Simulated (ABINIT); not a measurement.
Input of an ABINIT 10.8.3 (patched build) run:

The input run.abi:

```
# Datasets: one volume each
ndtset 7
getwfk -1
scalecart1 3*0.9795861087
scalecart2 3*0.9864848297
scalecart3 3*0.9932883884
scalecart4 3*1.0000000000
scalecart5 3*1.0066227096
scalecart6 3*1.0131594038
scalecart7 3*1.0196128224

# Pseudopotentials
pp_dirpath "./"
pseudos "Ta.LDA_PW-JTH.xml, Ru.LDA_PW-JTH.xml"

# Structure
acell 3*1.0
rprim
     6.0225571592     0.0000000000     0.0000000000
     0.0000000000     6.0225571592     0.0000000000
     0.0000000000     0.0000000000     6.0225571592
ntypat 2
znucl 73 44
natom 2
typat 1 2
xred
     0.5000000000     0.5000000000     0.5000000000
     0.0000000000     0.0000000000     0.0000000000

# Plane-wave basis
ecut 517.016339 eV
pawecutdg 38.0

# k points
kptopt 1
ngkpt 8 8 8
nshiftk 1
shiftk 0.0 0.0 0.0

# Exchange and correlation
ixc 7

# Bands and occupations
nband 19
occopt 3
tsmear 0.05 eV

# SCF cycle
nstep 100
tolvrs 1.0e-9

# Output
iomode 3
prtwf 1
prtden 0
prteig 0
prtebands 0
enunit 2
```

Potentials or basis: JTH PAW LDA v2.0.

Launch:

```console
$ abinit run.abi > log 2>&1
```

(1) What does it give for the equilibrium volume?

(2) Predict the bulk modulus.

Results:

(1) 15.18 Å³/atom (rough: see the caveat).

(2) 286 GPa (rough).

Caveat: pressures at fixed basis lie under the slope of the energies; the minimum lies near or beyond the end of the volumes run.

Cost: the LDA equation of state behind this (2 atoms in its input) took 1.8 min of wall time on one thread of Arm Neoverse V1. The host was shared, so the time is rough.
